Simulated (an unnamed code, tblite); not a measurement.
## A script for CaTlCl3 (GFN2-xTB)

These are simulated results from tblite 0.8.0, not measurements. The cell began as a database structure and was relaxed with r2SCAN in plane waves (unnamed code). It may be hypothetical. All runs are without spin polarisation.

It is trigonal, R3m (No. 160); conventional cell a = 7.552 Å, c = 9.500 Å, 31.28 Å³ an atom. Around Ca lie 6 Cl at 2.68–2.72 Å; around Tl lie 3 Cl at 3.17 Å; around Cl lie 2 Ca at 2.68–2.72 Å and 1 Tl at 3.17 Å.

tblite solves periodic systems at the zone centre alone, so the script builds a cluster of 2×2×1 conventional cells (60 atoms), which folds in a coarse mesh of k points.

run.py reads:

```python
import json
from ase import Atoms
from ase.build import make_supercell
from ase.units import Bohr, GPa, Hartree
from tblite.interface import Calculator

atoms = Atoms(['Ca', 'Tl', 'Cl', 'Cl', 'Cl'],
              cell=[[3.84449071, -3.77588155, -0.0476096], [3.84449071, 3.77588155, -0.0476096], [-0.0690961, 0.0, 5.38833658]],
              scaled_positions=[[0.497818242, 0.497818242, 0.517925221], [0.067127074, 0.067127074, 0.948739726], [-0.004882102, 0.477095425, 0.538626679], [0.47712436, 0.47712436, 0.020616695], [0.477095425, -0.004882102, 0.538626679]],
              pbc=True)
cluster = make_supercell(atoms, [[-2, 2, 0], [2, 0, 2], [1, 1, -1]])
calc = Calculator('GFN2-xTB', cluster.numbers, cluster.positions / Bohr, lattice=cluster.cell[:] / Bohr, periodic=cluster.pbc)
calc.set('temperature', 0.02 / Hartree)
calc.set('max-iter', 150)
res = calc.singlepoint()
levels = res.get('orbital-energies') * Hartree
nv = round(res.get('orbital-occupations').sum() / 2)
cells = len(cluster) // len(atoms)
out = {'energy_per_cell': res.get('energy') * Hartree / cells, 'homo': levels[nv - 1], 'lumo': levels[nv],
       'stress': (-res.get('virial') * Hartree / cluster.get_volume() / GPa).tolist(), 'charges': res.get('charges')[:len(atoms)].tolist(), 'electrons': 2 * nv / cells}
json.dump(out, open('results.json', 'w'))
for key, value in out.items():
    print(key, value)
```

Command: `python run.py`.

What it printed:

```
------------------------------------------------------------
  cycle        total energy    energy error   density error
------------------------------------------------------------
      1     -188.0755562744  -1.8816517E+02   3.3487218E-01
      2     -190.9825406419  -2.9069844E+00   2.3702310E-01
      3     -192.1591835953  -1.1766430E+00   1.0539955E-01
      4     -192.0561233652   1.0306023E-01   8.4013828E-02
      5     -192.6469615190  -5.9083815E-01   3.9810888E-02
      6     -192.4163396788   2.3062184E-01   6.9113436E-02
      7     -192.1414952189   2.7484446E-01   9.1891254E-02
      8     -192.1219715248   1.9523694E-02   9.4960345E-02
      9     -192.0974029519   2.4568573E-02   9.2086050E-02
     10     -192.6209954022  -5.2359245E-01   4.9632543E-02
     11     -192.6599548834  -3.8959481E-02   4.0972234E-02
     12     -192.6649650267  -5.0101433E-03   5.2056833E-02
     13     -192.6416952775   2.3269749E-02   7.2898630E-02
     14     -192.6017408353   3.9954442E-02   8.7846294E-02
     15     -192.6605905168  -5.8849682E-02   5.9212216E-02
     16     -192.6942759897  -3.3685473E-02   2.8022058E-02
     17     -192.6896811806   4.5948092E-03   2.0808371E-02
     18     -192.6911247131  -1.4435326E-03   2.0133829E-02
     19     -192.6913032181  -1.7850495E-04   1.6460180E-02
     20     -192.6885022170   2.8010011E-03   7.8401699E-03
     21     -192.6882130073   2.8920971E-04   2.4488899E-03
     22     -192.6881155830   9.7424249E-05   3.7087293E-03
     23     -192.6883348265  -2.1924342E-04   2.3811842E-03
     24     -192.6884018405  -6.7013991E-05   1.5912020E-03
     25     -192.6883908933   1.0947151E-05   1.1503538E-03
     26     -192.6883755362   1.5357157E-05   4.3528632E-04
     27     -192.6883717247   3.8114219E-06   9.3343930E-05
     28     -192.6883721167  -3.9197218E-07   7.0924183E-05
     29     -192.6883720417   7.4976413E-08   1.0574120E-05
------------------------------------------------------------

energy_per_cell -436.9431395028594
homo -12.994453711510381
lumo -7.637023819477987
stress [[-9.04682836253523, -2.430746438027491e-05, 0.06078204521842672], [-2.4307464380293276e-05, -8.962103915131639, -0.00012421462743632744], [0.060782045218426804, -0.0001242146274362232, -9.006589227995324]]
charges [0.6140360541156615, 0.10506136657172738, -0.2397360428006545, -0.23964689022314017, -0.23973344149061543]
electrons 26.0
```

The cycle table is in hartree for the whole cluster, and the lines after it are in eV (the energy for one cell). The printed stress is in GPa and positive in compression, and the pressure is its mean diagonal.

GFN2-xTB gives a gap of 5.36 eV. On the same cell, plane-wave PBE (unnamed code, 6×6×6 k points and the special points) gives a gap of 4.46 eV and r2SCAN a gap of 4.95 eV; on shared hosts these took about 42 and 86 core-seconds on the 5-atom cell. Spin-orbit coupling, left out in all these runs, can cut or reorder the gap by tenths of an eV, up to about 1 eV with Pb or Bi. xTB was fitted to molecules, so gaps, charges and pressures of solids can be far off, and the gap also depends on the size of the cluster.

The pressure on this cell is -9.0 GPa (positive in compression).

xTB was fitted mostly to molecules, and a small cluster samples few k points, so gaps, pressures and kinks along a curve can be far from a solid's.

Spin-orbit coupling is left out, which matters wherever the heavy atoms make up the band edges.
